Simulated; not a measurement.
Runs of the program on InBi. The structure is tetragonal, space group P4/nmm (No. 129). The conventional cell has a = 4.959 Å, b = 4.959 Å, c = 4.840 Å, α = 90.00°, β = 90.00°, γ = 90.00°. Bi (site symmetry 4mm) is surrounded by 4 In at 3.12 Å. Around In (site symmetry -4m2) lie 4 Bi at 3.12 Å and 4 In at 3.51 Å.

| task | level | k mesh | cutoff (eV) | points for each segment of the path | atoms under strain | gap on the mesh (eV) | pressure (GPa) | largest force (eV/Å) |
| --- | --- | --- | --- | --- | --- | --- | --- | --- |
| band structure | RPBE | 6 × 6 × 6 | 420 | 14 | - | none | (b) | (c) |
| band structure | PBEsol | 6 × 6 × 6 | 420 | 14 | - | none | -0.8 | 0.02 |
| band structure | r2SCAN | 6 × 6 × 6 | 500 | 14 | - | none | (a) | 0.25 |
| elastic constants | r2SCAN | 5 × 5 × 5 | 500 | - | clamped | none | 1.0 | 0.15 |

Alike in all rows: potentials or basis built-in PAW; no spin polarisation; cell as given; smearing fermi-dirac 0.05 eV.

Q: Estimate the missing entries.

A: (a) 0.8; (b) 3.5; (c) 0.19.

Caveats: spin-orbit coupling is left out, which moves the levels of the heavy elements; the PAW data sets come from PBE, with cores solved anew for the run's functional, which leaves a small shift of forces and pressure; elastic constants of metals need much finer meshes, so these are rough (some runs).

A k mesh can miss the band edges, and the runs leave out spin-orbit coupling on Bi, In.

A gap of «none» marks a metal or a gap under the smearing width.

Runs at the PBE level aren't shown here.

Wall-clock times with 4 atoms in the input: PBEsol band structure, 6.2 s; RPBE band structure, 6.9 s; r2SCAN band structure, 14 s; r2SCAN elastic-constant run, 52 s. They ran on 2 threads of Intel Xeon Platinum 8581C (Emerald Rapids). Launch command: `dft run input.yaml --threads 2 --pin off --max-ram 5120MiB --backend cpu --events-out ev --progress --plain --runs-dir out`. The times give a sense of scale, and aren't a controlled comparison. The hosts were shared, and the program was a development build.
